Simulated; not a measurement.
**InCuSnS₄: do the settings matter for the field gradients?**

This input was run with an electronic-structure code:

```yaml
crystal:
  lattice:
    - [-3.747599, 3.748296, 5.280485]
    - [3.747599, -3.748296, 5.280485]
    - [3.747599, 3.748296, -5.280485]
  atoms:
    - { symbol: In, position: [0.0, 0.5, 0.5] }
    - { symbol: In, position: [0.5, 0.5, 0.0] }
    - { symbol: Cu, position: [0.128399, 0.878399, 0.25] }
    - { symbol: Cu, position: [0.871601, 0.121601, 0.75] }
    - { symbol: Sn, position: [0.5, 0.0, 0.0] }
    - { symbol: Sn, position: [0.5, 0.5, 0.5] }
    - { symbol: S, position: [0.25301, 0.2484065, 0.0046035] }
    - { symbol: S, position: [0.743803, 0.2484065, 0.4953965] }
    - { symbol: S, position: [0.7439745, 0.740036, 0.4960615] }
    - { symbol: S, position: [0.7439745, 0.247913, 0.0039385] }
    - { symbol: S, position: [0.74699, 0.7515935, 0.9953965] }
    - { symbol: S, position: [0.256197, 0.7515935, 0.5046035] }
    - { symbol: S, position: [0.2560255, 0.259964, 0.5039385] }
    - { symbol: S, position: [0.2560255, 0.752087, 0.9960615] }
kpoints:
  mp_grid: { grid: [5, 5, 5] }
scf:
  occupations: { method: fermi_dirac, width: 0.02 }
hamiltonian:
  xc: revpbe
  pseudopotentials: { kind: paw, frozen_core: stored }
  hubbard: { sites: [{ species: Cu, l: d, u_eff: 3.0 }], double_counting: fll }
output:
  forces: true
  stress: true
  populations: true
  efg:
    quadrupole_moments_barn: { In: 0.772, Cu: -0.22, Sn: -0.132, S: -0.0694 }
basis:
  xc_grid: 4
```

The quadrupole moment typed for Sn is that of the 23.9 keV Mössbauer state of ¹¹⁹Sn; the ground state has I = 1/2 and no quadrupole moment.

It converged. Of its output the block on the nuclei alone is shown, without the SCF iterations, energies, forces and stress (one atom of each set):

```
--- PAW observables at the nuclei: V_zz in 10²¹ V/m², potentials from the cell's mean, atoms counted from 1 ---
  atom   1  In V_zz =    +2.191842   η = 0.4303   by run symmetry: allowed   C_q = +40.9148 MHz
            electrostatic potential = -7936.790803 V   contact ρ = none
  atom   3  Cu V_zz =    +0.796469   η = 0.8180   by run symmetry: allowed   C_q = -4.2369 MHz
            electrostatic potential = -3756.289438 V   contact ρ = none
  atom   5  Sn V_zz =    -3.714285   η = 0.3749   by run symmetry: allowed   C_q = +11.8551 MHz
            electrostatic potential = -8169.987858 V   contact ρ = none
  atom   7  S  V_zz =    -4.597391   η = 0.1319   by run symmetry: allowed   C_q = +7.7148 MHz
            electrostatic potential = -1634.276588 V   contact ρ = none
  atom   9  S  V_zz =    +5.245094   η = 0.3932   by run symmetry: allowed   C_q = -8.8017 MHz
            electrostatic potential = -1634.471799 V   contact ρ = none
```

Question: Can these gradients be trusted, and how do they compare with a run on standard settings?

Answer: As results of these settings, within the limits told below. Against the standard input the change is `basis.xc_grid`: not typed → 4; `hamiltonian.hubbard`: not typed → {sites: [{species: Cu, l: d, u_eff: 3.0}], double_counting: fll}; `hamiltonian.xc`: pbe → revpbe. A site carries the number of its first atom; V_zz in 10²¹ V/m².

```
site  atom  V_zz standard  η standard  V_zz here  η here
  In     1           2.17        0.49       2.19    0.43
  Cu     3           1.21        0.78       0.80    0.82
  Sn     5          -3.64        0.44      -3.71    0.37
  S7     7          -4.42        0.07      -4.60    0.13
  S9     9           4.95        0.47       5.25    0.39
```

The largest change of V_zz is on Cu, from 1.21 to 0.80. In per cent, |V_zz| changes by +1 on In, -34 on Cu, +2 on Sn, +4 to +6 on S (all sites that start above 0.5). At these positions the changed run has forces up to 0.3 eV/Å, so its atoms aren't at their own equilibrium. SCF iterations: 8 and 11.

On the reference run: Without spin–orbit coupling (the program notes it for In and Sn) the gradients can shift by some per cent, and by up to a factor of two, as the program warns. With a gap of 0.4 eV on this mesh, the gradients can still move by some per cent as the k-mesh gets denser.

Cost: of two timed runs behind this (inputs of 14 atoms), the shorter needed 17 s of wall time and the longer 26 s, on one thread of AMD EPYC 9R45 (Zen 5). Launch command: `dft run input.yaml --threads 1 --pin off --max-ram 3072MiB --backend cpu --events-out ev --progress --plain --runs-dir out`. The hosts were shared with other jobs. The program was a development build.
